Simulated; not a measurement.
All-electron card of TaRu

```
Ta Ru
1.0
     3.05300    0.00000    0.00000
     0.00000    3.05300    0.00000
     0.00000    0.00000    3.38900
Ta Ru
1 1
Direct
  0.50000 0.50000 0.50000
  0.00000 0.00000 0.00000
```

Atoms are numbered in the order listed.

The cell is COD entry 1523017, as deposited and not checked against the literature; nothing was relaxed.

Spin polarisation is left out, and whether a magnetic state lies lower isn't shown here.

No spin–orbit coupling, which matters for the heavy atoms here.

Levels of theory: DFT, PBE, all-electron LAPW, scalar-relativistic; DFT, PBE, PAW with the program's default frozen-core files, scalar-relativistic.

For LAPW: a Γ-centred 11×11×10 k mesh, Fermi–Dirac smearing of 0.05 eV, basis error target 0.5 meV/atom, no spin polarisation. PAW takes a cutoff of 420 eV at this cell. The runs share mesh, smearing and spin set-up. Values come from LAPW unless marked.

```yaml
Bader_charges_from_the_PAW_run: Ta1 +1.10, Ru2 -1.10 e
Volume_per_atom: 15.79 Å³
```

(1) Predict this quantity. Löwdin charges (with 0.21 e of the cell spilling out of the atomic basis, so their sizes and signs hang on that basis).

(2) Predict this quantity. Band gap.

(3) Give the computed value. Pressure at this cell.

(4) Density of states at the Fermi level (0.2 eV bin): what does the calculation give?

(5) Give the computed value. Stress xx, yy, zz (compression positive).

Answers

(1) Ta1 0.29, Ru2 -0.08 e.

(2) none: with an odd electron count and no spin polarisation the bands can't all be full, a metal in this set-up (spin order or a larger cell could open a gap).

(3) 3.44 GPa.

(4) 2.12 states/eV per cell.

(5) 3.11, 3.11, 4.10 GPa.

Cost: of two timed runs behind this (inputs of 2 atoms), the shorter took 27 s of wall time and the longer 1.7 min, on one thread of Arm Neoverse V1. Launch command: `dft run input.yaml --threads 1 --pin off --max-ram 2048MiB --backend cpu --events-out ev --progress --plain --runs-dir out`. The hosts were shared, and the program was a development build.
